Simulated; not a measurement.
**GaP (F-43m): from the first guess to the electronic structure**

Aim: bring GaP (F-43m) to zero pressure, then compute its bands, density of states and charges.

Method: DFT r²SCAN, scalar-relativistic, plane waves, PAW (the target; the first runs use scalar-relativistic PBE).

1 further run of the same task is left out (set aside as unsound or not needed).

**The experiment to reproduce.**

From “Selective Growth of GaP Crystals on CMOS-Compatible Si Nanotip Wafers by Gas Source Molecular Beam Epitaxy”, 2024, pmc:10995952, for a bulk crystal of GaP: lattice constant a 5.4505 Å.

From “Stacking defects in GaP nanowires: Electronic structure and optical properties”, 2018, arxiv:1810.01194, for a bulk crystal of GaP at 10 K: band gap 2.34 eV (indirect).

The runs below are set against these values where they give the same quantity.

### 1 The system as given

Symmetry: F-43m, No. 216, cubic system. Conventional cell: a = 5.469 Å, b = 5.469 Å, c = 5.469 Å, α = 90.00°, β = 90.00°, γ = 90.00°. Ga (site symmetry -43m) is surrounded by 4 P at 2.37 Å. P (site symmetry -43m) has 4 Ga at 2.37 Å as nearest neighbours.

As a file:

```
CELL_PARAMETERS angstrom
0.00000 2.73430 2.73430
2.73430 0.00000 2.73430
2.73430 2.73430 0.00000
ATOMIC_POSITIONS crystal
Ga 0.00000 0.00000 0.00000
P 0.75000 0.75000 0.75000
```

### 2 The first run (PBE, 6×6×6 mesh)

File input.yaml:

```yaml
crystal:
  lattice:
    - [0.0, 2.7343040532, 2.7343040532]
    - [2.7343040532, 0.0, 2.7343040532]
    - [2.7343040532, 2.7343040532, 0.0]
  atoms:
    - { symbol: Ga, position: [0.0, 0.0, 0.0] }
    - { symbol: P, position: [0.75, 0.75, 0.75] }
basis:
  ecutwfc: 420
  ecutrho_ratio: 4
kpoints:
  mp_grid: { grid: [6, 6, 6] }
hamiltonian:
  xc: pbe
scf:
  occupations: { method: gaussian, width: 0.05 }
output:
  forces: true
  stress: true
  eigenvalues: true
```

The run is started by

```console
> dft run input.yaml --threads 4 --pin off --max-ram 7168MiB --backend cpu --events-out ev --progress --plain --runs-dir out
```

What it wrote, cut to the lines that bear on the results:

```text
Warning: RAYON_NUM_THREADS=4 ignored (pool sized by the plan → 4); use --threads N
[...]
Pseudopotentials: kind: paw
Pseudopotential: Ga, paw, valence charge 13, recommended cutoff 420 eV (normal), Ga.paw
Pseudopotential: P, paw, valence charge 5, recommended cutoff 420 eV (normal), P.paw
Functional definition: PBE
[...]
Crystal: 2 atoms, lattice volume = 40.886 Å³
Basis set: ecut = 420 eV, 821 PW (Γ), exchange–correlation on 54×54×54 points (8 copies of the dense FFT grid, shifted against one another)
Bands: 13, of which v1, the nominal top of the filled ones, is band 9 counted from 1 (8 counted from 0)
Symmetry: 24 space group operations
Space group: F-43m (ITA 216), of the structure as read, at distance tolerance 3.4e-5 Å
k-points: 16 of 216 (time reversal used)
[...]
SCF iter   1: F=—  HF=-4539.540370 eV  |F-HF|=—  |Δ(HF+E_count)|=         —  Δρ=1.40e-3  dr2=8.95e-4  ethr=1.77e-3  ⟨swp⟩=6.2  Hψ=1371  notcnv=0
[...]
SCF iter   6: F=-4539.539493 eV  HF=-4539.539493 eV  |F-HF|=4.34e-8  |Δ(HF+E_count)|=   4.37e-7  Δρ=1.98e-5  dr2=8.32e-8  ethr=5.56e-10  ⟨swp⟩=7.1  Hψ=1103  notcnv=0
[...]
SCF converged after 6 iterations
Free energy (F): -4539.539493 eV
[...]
E sigma→0 (E₀):  -4539.539493 eV
Fermi energy:    7.787250 eV
[...]
--- Forces (eV/Å), atoms counted from 1 ---
  atom   1  Ga    -0.00000000     0.00000000     0.00000000
  atom   2  P      0.00000000    -0.00000000     0.00000000
[...]
--- Stress (GPa, compression-positive) ---
        1.671348       0.000000      -0.000000
        0.000000       1.671348       0.000000
       -0.000000       0.000000       1.671348
  P = ⅓ Tr σ = 1.6713 GPa (16.713 kbar)
--- Band table (eV; the first three rows and the last of 16) ---
  k-point 0: bands = ["-7.5557", "-7.5557", "-7.5557", "-7.4594", "-7.4594", "-5.4519", "6.9669", "6.9669", "6.9669", "8.7117", "10.8504", "10.8504", "10.8504"]
[...]
```

It took 0.41 s on 4 threads of Arm Neoverse V2, shared host; peak memory 0.29 GiB.

In short: volume 20.443 Å³/atom, pressure 1.67 GPa, mesh gap 1.64 eV.

### 3 Volume 20.671 Å³/atom (PBE, 6×6×6 mesh)

Changes to input.yaml since step 2:

```diff
@@ -2,5 +2,5 @@
   lattice:
-    - [0.0, 2.7343040532, 2.7343040532]
-    - [2.7343040532, 0.0, 2.7343040532]
-    - [2.7343040532, 2.7343040532, 0.0]
+    - [0.0, 2.7444220656, 2.7444220656]
+    - [2.7444220656, 0.0, 2.7444220656]
+    - [2.7444220656, 2.7444220656, 0.0]
   atoms:
```

The run is started by

```console
> dft run input.yaml --threads 4 --pin off --max-ram 7168MiB --backend cpu --events-out ev --progress --plain --runs-dir out
```

What it wrote, cut to the lines that bear on the results:

```text
Warning: RAYON_NUM_THREADS=4 ignored (pool sized by the plan → 4); use --threads N
[...]
Pseudopotentials: kind: paw
Pseudopotential: Ga, paw, valence charge 13, recommended cutoff 420 eV (normal), Ga.paw
Pseudopotential: P, paw, valence charge 5, recommended cutoff 420 eV (normal), P.paw
Functional definition: PBE
[...]
Crystal: 2 atoms, lattice volume = 41.341 Å³
Basis set: ecut = 420 eV, 869 PW (Γ), exchange–correlation on 54×54×54 points (8 copies of the dense FFT grid, shifted against one another)
Bands: 13, of which v1, the nominal top of the filled ones, is band 9 counted from 1 (8 counted from 0)
Symmetry: 24 space group operations
Space group: F-43m (ITA 216), of the structure as read, at distance tolerance 3.5e-5 Å
k-points: 16 of 216 (time reversal used)
[...]
SCF iter   1: F=—  HF=-4539.543782 eV  |F-HF|=—  |Δ(HF+E_count)|=         —  Δρ=1.40e-3  dr2=9.21e-4  ethr=1.77e-3  ⟨swp⟩=6.2  Hψ=1362  notcnv=0
[...]
SCF iter   6: F=-4539.542930 eV  HF=-4539.542930 eV  |F-HF|=1.43e-8  |Δ(HF+E_count)|=   4.71e-7  Δρ=1.65e-5  dr2=6.09e-8  ethr=5.56e-10  ⟨swp⟩=7.0  Hψ=1104  notcnv=0
[...]
SCF converged after 6 iterations
Free energy (F): -4539.542930 eV
[...]
E sigma→0 (E₀):  -4539.542930 eV
Fermi energy:    7.632658 eV
[...]
--- Forces (eV/Å), atoms counted from 1 ---
  atom   1  Ga    -0.00000000    -0.00000000    -0.00000000
  atom   2  P      0.00000000     0.00000000    -0.00000000
[...]
--- Stress (GPa, compression-positive) ---
        0.756877       0.000000      -0.000000
       -0.000000       0.756877       0.000000
       -0.000000       0.000000       0.756877
  P = ⅓ Tr σ = 0.7569 GPa (7.569 kbar)
--- Band table (eV; the first three rows and the last of 16) ---
  k-point 0: bands = ["-7.6765", "-7.6765", "-7.6765", "-7.5834", "-7.5834", "-5.5079", "6.8290", "6.8290", "6.8290", "8.4827", "10.7150", "10.7150", "10.7150"]
[...]
```

Run time: 0.42 s. Hardware: 4 threads of Arm Neoverse V2, shared host; peak memory 0.29 GiB.

Read off: volume 20.671 Å³/atom, pressure 0.76 GPa, gap on the mesh 1.61 eV.

### 4 Next volume: 20.870 Å³/atom (PBE, 6×6×6 mesh)

Changes to input.yaml since step 3:

```diff
@@ -2,5 +2,5 @@
   lattice:
-    - [0.0, 2.7444220656, 2.7444220656]
-    - [2.7444220656, 0.0, 2.7444220656]
-    - [2.7444220656, 2.7444220656, 0.0]
+    - [0.0, 2.7532259786, 2.7532259786]
+    - [2.7532259786, 0.0, 2.7532259786]
+    - [2.7532259786, 2.7532259786, 0.0]
   atoms:
```

The run is started by

```console
> dft run input.yaml --threads 4 --pin off --max-ram 7168MiB --backend cpu --events-out ev --progress --plain --runs-dir out
```

What it wrote, cut to the lines that bear on the results:

```text
Warning: RAYON_NUM_THREADS=4 ignored (pool sized by the plan → 4); use --threads N
[...]
Pseudopotentials: kind: paw
Pseudopotential: Ga, paw, valence charge 13, recommended cutoff 420 eV (normal), Ga.paw
Pseudopotential: P, paw, valence charge 5, recommended cutoff 420 eV (normal), P.paw
Functional definition: PBE
[...]
Crystal: 2 atoms, lattice volume = 41.740 Å³
Basis set: ecut = 420 eV, 869 PW (Γ), exchange–correlation on 54×54×54 points (8 copies of the dense FFT grid, shifted against one another)
Bands: 13, of which v1, the nominal top of the filled ones, is band 9 counted from 1 (8 counted from 0)
Symmetry: 24 space group operations
Space group: F-43m (ITA 216), of the structure as read, at distance tolerance 3.5e-5 Å
k-points: 16 of 216 (time reversal used)
[...]
SCF iter   1: F=—  HF=-4539.544689 eV  |F-HF|=—  |Δ(HF+E_count)|=         —  Δρ=1.39e-3  dr2=9.33e-4  ethr=1.77e-3  ⟨swp⟩=6.3  Hψ=1364  notcnv=0
[...]
SCF iter   6: F=-4539.543855 eV  HF=-4539.543855 eV  |F-HF|=1.78e-8  |Δ(HF+E_count)|=   5.04e-7  Δρ=1.24e-5  dr2=3.69e-8  ethr=5.56e-10  ⟨swp⟩=7.0  Hψ=1100  notcnv=0
[...]
SCF converged after 6 iterations
Free energy (F): -4539.543855 eV
[...]
E sigma→0 (E₀):  -4539.543855 eV
Fermi energy:    7.499069 eV
[...]
--- Forces (eV/Å), atoms counted from 1 ---
  atom   1  Ga    -0.00000000    -0.00000000    -0.00000000
  atom   2  P      0.00000000    -0.00000000    -0.00000000
[...]
--- Stress (GPa, compression-positive) ---
        0.000256       0.000000      -0.000000
        0.000000       0.000256       0.000000
        0.000000       0.000000       0.000256
  P = ⅓ Tr σ = 0.0003 GPa (0.003 kbar)
--- Band table (eV; the first three rows and the last of 16) ---
  k-point 0: bands = ["-7.7804", "-7.7804", "-7.7804", "-7.6901", "-7.6901", "-5.5560", "6.7109", "6.7109", "6.7109", "8.2861", "10.5986", "10.5986", "10.5986"]
[...]
```

It took 0.41 s on 4 threads of Arm Neoverse V2, shared host; peak memory 0.29 GiB.

This gives: volume 20.870 Å³/atom, pressure 0.00 GPa, gap on the mesh 1.58 eV.

### 5 First run at r²SCAN

Changes to input.yaml since step 4:

```diff
@@ -9,8 +9,8 @@
 basis:
-  ecutwfc: 420
+  ecutwfc: 500
   ecutrho_ratio: 4
 kpoints:
-  mp_grid: { grid: [6, 6, 6] }
+  mp_grid: { grid: [8, 8, 8] }
 hamiltonian:
-  xc: pbe
+  xc: r2scan
 scf:
```

The run is started by

```console
> dft run input.yaml --threads 4 --pin off --max-ram 7168MiB --backend cpu --events-out ev --progress --plain --runs-dir out
```

What it wrote, cut to the lines that bear on the results:

```text
Warning: RAYON_NUM_THREADS=4 ignored (pool sized by the plan → 4); use --threads N
[...]
Pseudopotentials: kind: paw
Pseudopotential: Ga, paw, valence charge 13, recommended cutoff 500 eV (meta_gga), Ga.paw
Pseudopotential: P, paw, valence charge 5, recommended cutoff 500 eV (meta_gga), P.paw
Functional definition: r2SCAN
[...]
Crystal: 2 atoms, lattice volume = 41.740 Å³
Basis set: ecut = 500 eV, 1067 PW (Γ), exchange–correlation on 120×120×120 points (64 copies of the dense FFT grid, shifted against one another)
Bands: 13, of which v1, the nominal top of the filled ones, is band 9 counted from 1 (8 counted from 0)
Symmetry: 24 space group operations
Space group: F-43m (ITA 216), of the structure as read, at distance tolerance 3.5e-5 Å
k-points: 29 of 512 (time reversal used)
[...]
SCF iter   1: F=—  HF=-4550.465437 eV  |F-HF|=—  |Δ(HF+E_count)|=         —  Δρ=8.71e-3  dr2=1.85e-2  dr2_τ=6.50e-3  ethr=1.77e-3  ⟨swp⟩=5.9  Hψ=2414  notcnv=0
[...]
SCF iter   6: F=-4550.473001 eV  HF=-4550.473001 eV  |F-HF|=4.47e-8  |Δ(HF+E_count)|=   3.90e-7  Δρ=9.31e-6  dr2=3.61e-8  dr2_τ=2.94e-9  ethr=5.56e-10  ⟨swp⟩=5.0  Hψ=2256  notcnv=0
[...]
SCF converged after 6 iterations
Free energy (F): -4550.473001 eV
[...]
E sigma→0 (E₀):  -4550.473001 eV
Fermi energy:    7.485498 eV
[...]
--- Forces (eV/Å), atoms counted from 1 ---
  atom   1  Ga    -0.00000000     0.00000000     0.00000000
  atom   2  P      0.00000000     0.00000000     0.00000000
[...]
--- Stress (GPa, compression-positive) ---
       -2.477538       0.000000       0.000000
       -0.000000      -2.477538       0.000000
       -0.000000       0.000000      -2.477538
  P = ⅓ Tr σ = -2.4775 GPa (-24.775 kbar)
--- Band table (eV; the first three rows and the last of 29) ---
  k-point 0: bands = ["-8.4264", "-8.4264", "-8.4264", "-8.3237", "-8.3237", "-6.2751", "6.5169", "6.5169", "6.5169", "8.6127", "10.6970", "10.6970", "10.6970"]
[...]
```

Run time: 1.2 s. Hardware: 4 threads of Arm Neoverse V2, shared host; peak memory 0.42 GiB.

This gives: volume 20.870 Å³/atom, pressure -2.48 GPa, mesh gap 1.94 eV.

### 6 Volume 20.525 Å³/atom

Changes to input.yaml since step 5:

```diff
@@ -2,5 +2,5 @@
   lattice:
-    - [0.0, 2.7532259786, 2.7532259786]
-    - [2.7532259786, 0.0, 2.7532259786]
-    - [2.7532259786, 2.7532259786, 0.0]
+    - [0.0, 2.7379834761, 2.7379834761]
+    - [2.7379834761, 0.0, 2.7379834761]
+    - [2.7379834761, 2.7379834761, 0.0]
   atoms:
```

The run is started by

```console
> dft run input.yaml --threads 4 --pin off --max-ram 7168MiB --backend cpu --events-out ev --progress --plain --runs-dir out
```

What it wrote, cut to the lines that bear on the results:

```text
Warning: RAYON_NUM_THREADS=4 ignored (pool sized by the plan → 4); use --threads N
[...]
Pseudopotentials: kind: paw
Pseudopotential: Ga, paw, valence charge 13, recommended cutoff 500 eV (meta_gga), Ga.paw
Pseudopotential: P, paw, valence charge 5, recommended cutoff 500 eV (meta_gga), P.paw
Functional definition: r2SCAN
[...]
Crystal: 2 atoms, lattice volume = 41.051 Å³
Basis set: ecut = 500 eV, 1037 PW (Γ), exchange–correlation on 120×120×120 points (64 copies of the dense FFT grid, shifted against one another)
Bands: 13, of which v1, the nominal top of the filled ones, is band 9 counted from 1 (8 counted from 0)
Symmetry: 24 space group operations
Space group: F-43m (ITA 216), of the structure as read, at distance tolerance 3.4e-5 Å
k-points: 29 of 512 (time reversal used)
[...]
SCF iter   1: F=—  HF=-4550.472442 eV  |F-HF|=—  |Δ(HF+E_count)|=         —  Δρ=8.75e-3  dr2=1.85e-2  dr2_τ=6.95e-3  ethr=1.77e-3  ⟨swp⟩=6.0  Hψ=2412  notcnv=0
[...]
SCF iter   6: F=-4550.480867 eV  HF=-4550.480867 eV  |F-HF|=5.52e-8  |Δ(HF+E_count)|=   4.67e-7  Δρ=9.63e-6  dr2=3.85e-8  dr2_τ=3.29e-9  ethr=5.56e-10  ⟨swp⟩=5.0  Hψ=2265  notcnv=0
[...]
SCF converged after 6 iterations
Free energy (F): -4550.480867 eV
[...]
E sigma→0 (E₀):  -4550.480867 eV
Fermi energy:    7.680507 eV
[...]
--- Forces (eV/Å), atoms counted from 1 ---
  atom   1  Ga    -0.00000000    -0.00000000     0.00000000
  atom   2  P      0.00000000     0.00000000     0.00000000
[...]
--- Stress (GPa, compression-positive) ---
       -1.150485       0.000000       0.000000
        0.000000      -1.150485       0.000000
       -0.000000       0.000000      -1.150485
  P = ⅓ Tr σ = -1.1505 GPa (-11.505 kbar)
--- Band table (eV; the first three rows and the last of 29) ---
  k-point 0: bands = ["-8.2435", "-8.2435", "-8.2435", "-8.1355", "-8.1355", "-6.1945", "6.7235", "6.7235", "6.7235", "8.9653", "10.9001", "10.9001", "10.9001"]
[...]
```

It took 1.2 s on 4 threads of Arm Neoverse V2, shared host; peak memory 0.42 GiB.

In short: volume 20.525 Å³/atom, pressure -1.15 GPa, gap on the mesh 1.91 eV.

### 7 Stepping to 20.250 Å³/atom

Changes to input.yaml since step 6:

```diff
@@ -2,5 +2,5 @@
   lattice:
-    - [0.0, 2.7379834761, 2.7379834761]
-    - [2.7379834761, 0.0, 2.7379834761]
-    - [2.7379834761, 2.7379834761, 0.0]
+    - [0.0, 2.7256965861, 2.7256965861]
+    - [2.7256965861, 0.0, 2.7256965861]
+    - [2.7256965861, 2.7256965861, 0.0]
   atoms:
```

The run is started by

```console
> dft run input.yaml --threads 4 --pin off --max-ram 7168MiB --backend cpu --events-out ev --progress --plain --runs-dir out
```

What it wrote, cut to the lines that bear on the results:

```text
Warning: RAYON_NUM_THREADS=4 ignored (pool sized by the plan → 4); use --threads N
[...]
Pseudopotentials: kind: paw
Pseudopotential: Ga, paw, valence charge 13, recommended cutoff 500 eV (meta_gga), Ga.paw
Pseudopotential: P, paw, valence charge 5, recommended cutoff 500 eV (meta_gga), P.paw
Functional definition: r2SCAN
[...]
Crystal: 2 atoms, lattice volume = 40.501 Å³
Basis set: ecut = 500 eV, 965 PW (Γ), exchange–correlation on 120×120×120 points (64 copies of the dense FFT grid, shifted against one another)
Bands: 13, of which v1, the nominal top of the filled ones, is band 9 counted from 1 (8 counted from 0)
Symmetry: 24 space group operations
Space group: F-43m (ITA 216), of the structure as read, at distance tolerance 3.4e-5 Å
k-points: 29 of 512 (time reversal used)
[...]
SCF iter   1: F=—  HF=-4550.473697 eV  |F-HF|=—  |Δ(HF+E_count)|=         —  Δρ=8.76e-3  dr2=1.84e-2  dr2_τ=7.35e-3  ethr=1.77e-3  ⟨swp⟩=5.9  Hψ=2432  notcnv=0
[...]
SCF iter   6: F=-4550.482852 eV  HF=-4550.482852 eV  |F-HF|=5.97e-8  |Δ(HF+E_count)|=   6.15e-7  Δρ=9.69e-6  dr2=3.78e-8  dr2_τ=3.44e-9  ethr=5.56e-10  ⟨swp⟩=5.0  Hψ=2265  notcnv=0
[...]
SCF converged after 6 iterations
Free energy (F): -4550.482852 eV
[...]
E sigma→0 (E₀):  -4550.482852 eV
Fermi energy:    7.840717 eV
[...]
--- Forces (eV/Å), atoms counted from 1 ---
  atom   1  Ga    -0.00000000     0.00000000     0.00000000
  atom   2  P      0.00000000     0.00000000     0.00000000
[...]
--- Stress (GPa, compression-positive) ---
       -0.000234      -0.000000      -0.000000
        0.000000      -0.000234       0.000000
       -0.000000       0.000000      -0.000234
  P = ⅓ Tr σ = -0.0002 GPa (-0.002 kbar)
--- Band table (eV; the first three rows and the last of 29) ---
  k-point 0: bands = ["-8.0939", "-8.0939", "-8.0939", "-7.9816", "-7.9816", "-6.1284", "6.8936", "6.8936", "6.8936", "9.2546", "11.0667", "11.0667", "11.0667"]
[...]
```

Wall time 1.2 s (4 threads of Arm Neoverse V2, shared host); peak memory 0.42 GiB.

Result: volume 20.250 Å³/atom, pressure 0.00 GPa, mesh gap 1.90 eV.

### 8 The volume search in one table

| step | level | mesh | relaxed | volume (Å³/atom) | pressure (GPa) |
| --- | --- | --- | --- | --- | --- |
| 2 | PBE | 6×6×6 | nothing | 20.443 | 1.67 |
| 3 | PBE | 6×6×6 | nothing | 20.671 | 0.76 |
| 4 | PBE | 6×6×6 | nothing | 20.870 | 0.00 |
| 5 | r²SCAN | 8×8×8 | nothing | 20.870 | -2.48 |
| 6 | r²SCAN | 8×8×8 | nothing | 20.525 | -1.15 |
| 7 | r²SCAN | 8×8×8 | nothing | 20.250 | 0.00 |

The cell before and after:

| cell as typed | before | after | change |
| --- | --- | --- | --- |
| a (Å) | 3.867 | 3.855 | -0.3 % |
| b (Å) | 3.867 | 3.855 | -0.3 % |
| c (Å) | 3.867 | 3.855 | -0.3 % |
| volume (Å³/atom) | 20.443 | 20.250 | -0.9 % |
| shortest distance (Å) | 2.368 | 2.361 | -0.3 % |
| space group | F-43m | F-43m | same |

(Part 1 of 2 ends here.)
